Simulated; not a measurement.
The system is AlIr.

```xyz
2
Lattice="2.9946 0.0000 0.0000 0.0000 2.9946 0.0000 0.0000 0.0000 2.9946" Properties=species:S:1:pos:R:3 pbc="T T T"
Ir    1.4973    1.4973    1.4973
Al    0.0000    0.0000    0.0000
```

The cell comes from a database or a generator and needn't be the stable form of this composition.

```yaml
Program: an electronic-structure code
Task: relaxation of cell and atoms
Functional: HSEsol
Potentials_or_basis: built-in PAW
Cutoff: "420 eV (not typed: the program's choice for these potentials)"
k_mesh: 5 × 5 × 5
Occupations: fermi-dirac, width 0.05 eV
Spin: no spin polarisation
```

At the start: volume 13.43 Å³/atom.

Problem. How do energy, volume and symmetry change on relaxing?

Solution. It ends after 5 steps and the volume is 13.04 Å³/atom (-2.9 %); space group Pm-3m (No. 221, to 0.05 Å).

The path:
```tsv
step	energy change (eV)	largest force (eV/Å)	volume (Å³)
1	0.0000	0.0000	26.85
2	-0.0136	0.0000	25.67
3	-0.0189	0.0000	26.10
4	-0.0189	0.0000	26.08
5	-0.0186	0.0000	26.08
```

Final structure:
```
Ir Al
1.0
     2.96536    0.00000    0.00000
     0.00000    2.96536    0.00000
     0.00000    0.00000    2.96536
Ir Al
1 1
Direct
  0.50000 0.50000 0.50000
  0.00000 0.00000 0.00000
```

Caveat: the plane-wave basis is chosen anew once the cell has moved, so the energies of steps on either side of that aren't comparable; the PAW data sets come from PBE, with cores solved anew for the run's functional, which leaves a small shift of forces and pressure.

The HSEsol cell relaxation behind this (2 atoms in its input) took 56 s (wall time) on one NVIDIA H100 GPU, with 2 threads of AMD EPYC 7R13 (Zen 3). The host was shared, so the time is rough. The program was a development build.
